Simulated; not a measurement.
Level of theory: DFT PBE, scalar-relativistic, plane waves, PAW.

Settings: cutoff 420 eV, Γ-centred mesh 10×10×8 on the computed 3-atom cell, Gaussian smearing of 0.10 eV; no spin polarisation.

```xyz
3
Lattice="4.2677 0.0000 0.0000 -2.1338 3.6122 0.0734 0.0000 0.1036 5.1064" Properties=species:S:1:pos:R:3 pbc="T T T"
Ba    0.0000    0.1076   -0.2414
Ga    0.0000    2.4654    2.5425
Si    2.1338    1.1429    2.8788
```

(1) Is this geometry at equilibrium? Which atom feels the largest force?

(2) Give all forces and the stress.

Results:

(1) It isn't. Atom 3 (Si) feels (0.00, 1.62, -0.96) eV/Å, 1.881 eV/Å in size.

(2)
| atom | Fx | Fy | Fz |
| --- | --- | --- | --- |
| Ba1 | 0.000 | -0.768 | 1.633 |
| Ga2 | 0.000 | -0.847 | -0.669 |
| Si3 | 0.000 | 1.615 | -0.964 |
Stress (GPa, compression positive):
```
 2.53  0.00  0.00
 0.00  5.77 -2.42
 0.00 -2.42  4.10
```

Run time: the PBE single point behind this (3 atoms in its input) took 18 s of wall time on one thread (processor not recorded). The program was a development build.
